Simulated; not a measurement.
Debugging a convergence test of the plane-wave cutoff of Os, space group Fm-3m (the DFT code, driven from Python).

The script reads `os.cif`:
```cif
data_Os
_cell_length_a 2.750645
_cell_length_b 2.750645
_cell_length_c 2.750645
_cell_angle_alpha 60.00000
_cell_angle_beta 60.00000
_cell_angle_gamma 60.00000
_symmetry_space_group_name_H-M 'P 1'
_symmetry_Int_Tables_number 1
loop_
_symmetry_equiv_pos_as_xyz
'x, y, z'
loop_
_atom_site_label
_atom_site_type_symbol
_atom_site_fract_x
_atom_site_fract_y
_atom_site_fract_z
Os1 Os    0.000000    0.000000    0.000000
```

`ecut.py`
```python
# -*- coding: utf-8 -*-
"""Convergence of Os with the plane-wave cutoff."""

from dataclasses import dataclass

import dft as az
from ase.io import read


@dataclass(frozen=True)
class RunConfig:
    k_length: int = 26
    occupations: str = "fermi_dirac"
    smearing_width: float = 0.1
    scf_tol: float = 1e-10


settings = RunConfig()

atoms = read("os.cif")
atoms.set_initial_charges([0.5] * len(atoms))
material = az.Crystal.from_ase(atoms)

job = (
    material.calculation()
    .functional(az.Functional.R2SCAN)
    .kpoints(length=settings.k_length)
    .occupations(settings.occupations, width=settings.smearing_width)
    .scf(tolerance=settings.scf_tol)
    .stress()
)

rows = []
for value in [250, 350, 450, 550]:
    data = job.basis(value).run(threads=1).report
    rows.append((value, data["free_energy_ev"] / len(data["lattice"]["sites"]), data["n_iterations"], sum(data["stress_gpa"][i][i] for i in range(3)) / 3, data["n_pw"]))

print(" cutoff (eV)   F/atom (eV)    iterations       P (GPa)   plane waves")
for row in rows:
    print(f"{str(row[0]):>12s}  {row[1]:12.5f}  {row[2]:12d}  {row[3]:12.3f}  {row[4]:12d}")

# differences from the last row
for row in rows[:-1]:
    shift = 1000 * (row[1] - rows[-1][1])
    print(f"{row[0]}: {shift:+.2f} meV/atom" + ("  (within 5 meV)" if abs(shift) < 5 else ""))
```

```console
$ python ecut.py
Traceback (most recent call last):
  File "ecut.py", line 22, in <module>
    material = az.Crystal.from_ase(atoms)
  ...
dft.errors.InputError: Crystal.from_ase: the Atoms holds initial charges, the first 0.5 on atom 0, and a crystal holds none on an atom; clear them (atoms.set_initial_charges()) and state the electrons removed on the calculation, .charge(…)  [total_charge]
```
(Library frames cut from the traceback.)

Find the fault and give the corrected script.

The fault: the ASE atoms carry initial charges, which from_ase refuses. The correction:

```diff
--- before
+++ after
@@ -20,3 +20,2 @@
 atoms = read("os.cif")
-atoms.set_initial_charges([0.5] * len(atoms))
 material = az.Crystal.from_ase(atoms)
```

The mended script runs so:

```console
$ python ecut.py
DeckWarning: basis.ecutwfc = 250 eV is below the records' recommended 500 eV, and the density's cutoff is lower with it unless basis.ecutrho_ratio is high enough to keep the records' density cutoff: compare with a run at a higher cutoff
DeckWarning: basis.ecutwfc = 350 eV is below the records' recommended 500 eV, and the density's cutoff is lower with it unless basis.ecutrho_ratio is high enough to keep the records' density cutoff: compare with a run at a higher cutoff
DeckWarning: basis.ecutwfc = 450 eV is below the records' recommended 500 eV, and the density's cutoff is lower with it unless basis.ecutrho_ratio is high enough to keep the records' density cutoff: compare with a run at a higher cutoff
 cutoff (eV)   F/atom (eV)    iterations       P (GPa)   plane waves
         250  -11396.27190             7       -12.615           137
         350  -11397.45372             7       -17.330           229
         450  -11397.46819             7       -17.201           331
         550  -11397.47115             7       -17.186           411
250: +1199.25 meV/atom
350: +17.43 meV/atom
450: +2.96 meV/atom  (within 5 meV)
```
(Warnings from the package without file and line.)

What to keep in mind:
- The mesh is modest for a metal, so energies can be off by several to tens of meV an atom and pressures by half a GPa or more; differences at equal mesh fare better.
- Pressure is positive in compression.
- Spin-orbit coupling, which matters for elements this heavy, is left out.
- This isn't the structure that Os takes at ambient conditions.
- Shifts are counted from the last row, which is itself no proven limit.
- Wall time of the script: 6.1 s on 1 thread of Arm Neoverse V2, with other jobs on the host, peak memory 0.45 GiB.
